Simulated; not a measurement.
AgAu:

```
CELL_PARAMETERS angstrom
1.45759 0.84154 4.73064
-1.45759 0.84154 4.73064
0.00000 -1.68308 4.73064
ATOMIC_POSITIONS crystal
Au 0.50000 0.50000 0.50000
Ag 0.00000 0.00000 0.00000
```

The cell comes from a database or a generator and needn't be the stable form of this composition.

```yaml
Program: an electronic-structure code
Task: relaxation of cell and atoms
Functional: B3LYP
Potentials_or_basis: built-in PAW
Cutoff: "420 eV (not typed: the program's choice for these potentials)"
k_mesh: 6 × 6 × 6
Occupations: fermi-dirac, width 0.05 eV
Spin: no spin polarisation
```

At the start: volume 17.41 Å³/atom.

Question: Where does the relaxation end?

Answer: It ends after 5 steps and the volume is 19.07 Å³/atom (+9.5 %); space group R-3m (No. 166, to 0.05 Å).

Step by step:
| step | energy change (eV) | largest force (eV/Å) | volume (Å³) |
| --- | --- | --- | --- |
| 1 | 0.0000 | 0.0000 | 34.82 |
| 2 | -0.0784 | 0.0000 | 39.46 |
| 3 | -0.0904 | 0.0000 | 38.36 |
| 4 | -0.0908 | 0.0000 | 38.13 |
| 5 | -0.0930 | 0.0000 | 38.13 |

Final structure:
```
Au Ag
1.0
     1.51205    0.87298    4.81441
    -1.51205    0.87298    4.81441
     0.00000   -1.74597    4.81441
Au Ag
1 1
Direct
  0.50000 0.50000 0.50000
  0.00000 0.00000 0.00000
```

Caveat: the k mesh is coarse (spacing up to 0.42 Å⁻¹), so the values aren't converged, least of all with exact exchange; the plane-wave basis is chosen anew once the cell has moved, so the energies of steps on either side of that aren't comparable; the PAW data sets come from PBE, with cores solved anew for the run's functional, which leaves a small shift of forces and pressure.

Time and hardware: the B3LYP cell relaxation behind this (2 atoms in its input) needed 69 s (wall time) on one NVIDIA H100 GPU, with 2 threads of AMD EPYC 7R13 (Zen 3). The host was shared, and the program was a development build.
